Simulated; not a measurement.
## Donors, acceptors and traps in LiBr (Fm-3m)

Plane-wave DFT, PBE, scalar-relativistic PAW potentials, cutoff 420 eV, no spin-orbit coupling; collinear spin where a cell may carry moments. Host LiBr (Fm-3m), Kohn–Sham gap 4.91 eV. Supercells of the given numbers of host atoms, atoms relaxed at the host's cell, one site and start each; cells this small leave errors of tenths of an eV. Charged cells carry image-charge and alignment terms; levels count from the valence band top.

```tsv
defect	host atoms	levels between neighbouring charges (eV)
Mn on a Li site (a)	32	(+1/0) 4.02, (0/-1) over the conduction bottom
Rb on a Li site (a)	32	(+1/0) under the valence top, (0/-1) over the conduction bottom
Tl on a Li site (a)	32	(+2/+1) 0.85, (+1/0) 0.92
```

Which charge does each defect take with the Fermi level 0.1 eV inside either band edge, and what does it do to the carriers?

A charge q is lowest where E(q) + qE_F is least, so a level marks the Fermi energy at which two charges cost the same; where a level to a lower charge lies under the one before it, the charge between is skipped.
- Mn on a Li site (a): +1 near the valence top, 0 near the conduction bottom; deep donor (partly filled band).
- Rb on a Li site (a): 0 near the valence top, 0 near the conduction bottom; neutral across this gap.
- Tl on a Li site (a): +2 near the valence top, 0 near the conduction bottom; deep donor (partly filled band).

Where marked, a charge state leaves a partly filled band, of the host or of a defect level that is degenerate or spread by the small cell, so the level is doubtful. Only the charges computed compete, so others of either sign may be missing and a defect may be amphoteric. A level outside the gap means that the carrier costs less in a host band than on the defect. Shallow levels can't be resolved in cells this small, and a functional that widens the gap moves the band edges away from deep levels, so a level near an edge here may be deep in the real crystal. Semilocal functionals also spread out holes that halides and oxides trap on one or two anions, so an impurity found neutral here can still trap a hole.

Spin-orbit coupling, left out, matters for the members with heavy elements.

Cost: about 22 core-minutes for the runs cited, on Arm Neoverse V1 (shared hosts).